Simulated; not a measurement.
Runs of the program on Mo2C. Symmetry: P-3m1, No. 164, trigonal system. The conventional cell has a = 3.056 Å, b = 3.056 Å, c = 4.639 Å, α = 90.00°, β = 90.00°, γ = 120.00°. Around Mo (site symmetry 3m) lie 3 C at 2.11 Å. Around C (site symmetry -3m) lie 6 Mo at 2.11 Å. The cell comes from a database or a generator and needn't be the stable form of this composition.

```tsv
level	share of exact exchange	gap on the mesh (eV)	pressure (GPa)	largest force (eV/Å)
r2SCAN0 form with a typed share of exact exchange	0.1	none	-3.7	(b)
r2SCAN0 form with a typed share of exact exchange	0	none	-0.4	0.07
r2SCAN0 form with a typed share of exact exchange	0.15	none	-5.3	0.35
r2SCAN0 form with a typed share of exact exchange	0.5	none	-16.2	0.92
r2SCAN0	0.25	none	-8.5	0.51
r2SCAN0 form with a typed share of exact exchange	0.35	none	-11.6	(a)
```

Alike in all rows: task single point; potentials or basis built-in PAW; no spin polarisation; cell as given; k mesh 6 × 6 × 4; cutoff (eV) 500; smearing fermi-dirac 0.05 eV; the mesh is coarse, so values aren't converged.

Estimate the missing entries.

(a) 0.68; (b) 0.27.

Caveats: all runs use coarse meshes; the PAW data sets come from PBE, with cores solved anew for the run's functional, which leaves a small shift of forces and pressure; the thresholds are loose for stress (some runs).

A k mesh can miss the band edges, and the runs leave out spin-orbit coupling on Mo.

A gap of «none» marks a metal or a gap under the smearing width.

Timing: 6 timed runs behind this (inputs of 3 atoms) needed 2.7 s to 3 min of wall time each (median 71 s), on 2 threads of AMD EPYC (Zen 3). Of these: r2SCAN0 single point, 76 s. Launch command: `dft run input.yaml --threads 2 --pin off --max-ram 5632MiB --backend cpu --events-out ev --progress --plain --runs-dir out`. The hosts were shared, so the times are rough. The program was a development build.
